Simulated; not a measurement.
The cell is MgS (P6_3mc) from a database of computed structures; cell and atoms were relaxed with r2SCAN. Space group P6_3mc (No. 186), hexagonal; a = 4.029 Å, c = 6.454 Å in the conventional setting, 22.68 Å³ an atom. Mg is surrounded by 4 S at 2.45–2.46 Å; S is surrounded by 4 Mg at 2.45–2.46 Å.

5 runs of the program on this cell differ in the functional (and in the settings that go with it). Levels are in eV from each run's valence top; v1 is the last filled band, c1 the first empty one.

Run A, mean stress 0.0 GPa (compression positive):
```tsv
point	v5	v3	v1	c1	c2	c3
Γ	-0.58	-0.12	0.00	5.20	6.56	9.48
M	-2.64	-1.32	-0.48	6.52	6.97	7.68
K	-2.45	-1.46	-1.45	6.56	8.90	9.33
A	-2.06	-0.36	-0.36	6.77	6.77	9.57
```

Run B, mean stress 0.0 GPa (compression positive):
```tsv
point	v5	v3	v1	c1	c2	c3
Γ	-0.57	-0.12	0.00	4.53	5.86	8.74
M	-2.60	-1.30	-0.47	5.82	6.27	6.97
K	-2.42	-1.44	-1.43	5.87	8.19	8.61
A	-2.03	-0.35	-0.35	6.07	6.07	8.85
```

Run C, mean stress -2.1 GPa (compression positive):
```tsv
point	v5	v3	v1	c1	c2	c3
Γ	-0.53	-0.11	0.00	3.18	4.48	7.32
M	-2.48	-1.22	-0.44	4.53	5.00	5.58
K	-2.32	-1.36	-1.36	4.62	6.84	7.18
A	-1.96	-0.33	-0.33	4.69	4.69	7.39
```

Run D, mean stress -0.2 GPa (compression positive):
```tsv
point	v5	v3	v1	c1	c2	c3
Γ	-0.55	-0.12	0.00	4.72	6.04	8.82
M	-2.50	-1.26	-0.46	5.92	6.32	7.10
K	-2.31	-1.41	-1.38	5.89	8.22	8.73
A	-1.96	-0.34	-0.34	6.24	6.24	8.95
```

Run E, mean stress 0.0 GPa (compression positive):
```tsv
point	v5	v3	v1	c1	c2	c3
Γ	-0.53	-0.12	0.00	4.15	5.42	8.13
M	-2.41	-1.21	-0.44	5.30	5.70	6.46
K	-2.23	-1.35	-1.33	5.28	7.57	8.05
A	-1.89	-0.33	-0.33	5.62	5.62	8.26
```

Problem. Match the runs to LDA, r2SCAN, r2SCANh, HSE06, DDH-PBE0.

Solution. A is DDH-PBE0, B is HSE06, C is LDA, D is r2SCANh, E is r2SCAN. In order of the gap: LDA 3.18, r2SCAN 4.15, HSE06 4.53, r2SCANh 4.72, DDH-PBE0 5.20 eV.

No spin polarisation and no zero-point or thermal motion.

The program warns that its thresholds are loose for a hybrid's stress.

The meshes of the hybrids are coarse, so their gaps aren't converged to the digits shown.

Time and hardware: 9 timed runs behind this (inputs of 4 atoms) took 7.2 s to 2.2 min of wall time each (median 16 s), on 2 threads of Arm Neoverse V1. Among them: LDA single point, 7.2 s; PBE relaxation, 7.6 s; PBE band structure, 10 s; r2SCAN single point, 16 s; HSE06 single point, 1.7 min; r2SCANh single point, 2.1 min. Launch command: `dft run input.yaml --threads 2 --pin off --max-ram 2211MiB --backend cpu --events-out ev --progress --plain --runs-dir out`. The times give a sense of scale, and aren't a controlled comparison. The hosts were shared, so the times are rough. The program was a development build.
